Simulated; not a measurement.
**Cs3Sb: levels along high-symmetry lines**

```
Cs Sb
1.0
     0.00000    4.62278    4.62278
     4.62278    0.00000    4.62278
     4.62278    4.62278    0.00000
Cs Sb
3 1
Direct
  0.75000 0.75000 0.75000
  0.25000 0.25000 0.25000
  0.50000 0.50000 0.50000
  0.00000 0.00000 0.00000
```

Atoms are numbered in the order listed.

Conventional cell: a = 9.246 Å, b = 9.246 Å, c = 9.246 Å, α = 90.00°, β = 90.00°, γ = 90.00°. Around Cs (atom 1) lie 4 Cs at 4.00 Å and 4 Sb at 4.00 Å. Around Cs (atom 3) lie 8 Cs at 4.00 Å. Sb (atom 4) has 8 Cs at 4.00 Å as nearest neighbours.

The cell is the one relaxed in the Materials Project (mp-10378), not relaxed further here; entries there can be hypothetical.

No spin–orbit coupling, which matters for the heavy atoms here.

The calculation used DFT, LDA, all-electron LAPW, scalar-relativistic.

The runs use a Γ-centred 5×5×5 k mesh, Fermi–Dirac smearing of 0.03 eV, basis error target 1 meV/atom, no spin polarisation.

Points in fractions of the reciprocal vectors of this cell: Γ (0, 0, 0), X (0.5, 0, 0.5), U (0.625, 0.25, 0.625), K (0.375, 0.375, 0.75), L (0.5, 0.5, 0.5), W (0.5, 0.25, 0.75). The path joins them by straight lines in the order Γ–X–U–K–Γ–L–W–X; legs that retrace an earlier one aren't tabulated. Energies are in eV from the top of the valence band.

Problem. Is there a gap, and where are the band edges?

Solution. 0.48 eV, indirect from X (0.5, 0, 0.5) to Γ.

Problem. List the levels between -8 and 3.5 eV at the symmetry points.

Solution. 
Γ: -7.35, -0.39 (×3), 0.48, 1.12 (×2), 3.10 (×3)
X: -7.10, -0.84, 0.00 (×2), 1.05, 1.33, 2.46, 2.62 (×2), 2.88, 2.96
U: -7.10, -0.67, -0.34, -0.20, 1.47, 1.61, 2.39, 2.75, 2.91, 3.05, 3.27
K: -7.10, -0.67, -0.34, -0.20, 1.47, 1.61, 2.39, 2.75, 2.91, 3.05, 3.27
L: -7.12, -0.83, -0.45 (×2), 2.19, 2.51 (×2), 2.72, 3.04 (×2), 3.24
W: -7.09, -0.53 (×2), -0.18, 1.51, 2.02 (×2), 2.54, 2.77, 3.44 (×2)

Cost: the run behind this (4 atoms in its input) took 29 s of wall time on one thread (processor not recorded). The program was a development build.
